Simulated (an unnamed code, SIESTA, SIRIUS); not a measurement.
# 12 crystals, 3 set-ups of PBEsol: the equilibrium volume

The same calculation (PBEsol, Γ-centred k mesh with a spacing near 0.25 Å⁻¹, Fermi-Dirac smearing of 0.05 eV, no spin-orbit coupling) was run on each cell with:

- A: SIESTA, PseudoDojo 0.4 standard (PBEsol files), converted to PSML, in atomic orbitals (DZP)
- B: SIRIUS, all-electron FP-LAPW
- C: unnamed-code LAPW, all-electron LAPW, scalar-relativistic

Volumes are energy minima over scaled cells at fixed shape and fractions. Among the elements in a form other than the usual one at room conditions: Ge, Si. Not every cell is the stable form of its formula. Spin polarisation and spin-orbit coupling are off unless named.

```tsv
crystal	A (Å³/atom)	B (Å³/atom)	C (Å³/atom)
Ge (P6_3/mmc, 4 atoms)	23.235	22.799	22.819
Zr (P6_3/mmc, 2 atoms)	22.679	22.488	22.489
SnO (P4/nmm, 4 atoms)	18.209	17.653	17.662
Sn (I4_1/amd, 2 atoms)	?	26.859	26.899
MoSi2 (I4/mmm, 3 atoms)	?	13.247	13.250
Si (P6_3/mmc, 4 atoms)	20.305	20.020	20.020
GaP (F-43m)	20.266	20.095	20.102
Ti (P6_3/mmc, 2 atoms)	16.787	16.729	16.727
SrCl2 (Fm-3m)	27.666	27.479	27.471
TiRh (Pm-3m)	?	14.481	14.489
CdF2 (Fm-3m)	13.038	12.987	13.005
LaP (Fm-3m)	27.180	26.723	26.720
```

Q: Estimate what A gave in the places left open.

A: In the rows shown A lies +0.85 % from the mean of the all-electron results in the median. The runs gave Sn 27.362 Å³/atom (+1.80 %); MoSi2 13.333 Å³/atom (+0.64 %); TiRh 14.558 Å³/atom (+0.50 %). The figures use the values as printed, and the reference carries errors of its own.

Wall-clock times with 2 to 4 atoms in the input: PBEsol equation of state in the unnamed code (12 runs), 19 s to 4.8 min each on 1 to 2 threads. They ran on various AMD EPYC, Arm Neoverse and Intel Xeon processors. Each time covers all that its run computed. The hosts were shared with other jobs. The unnamed code was a development build.
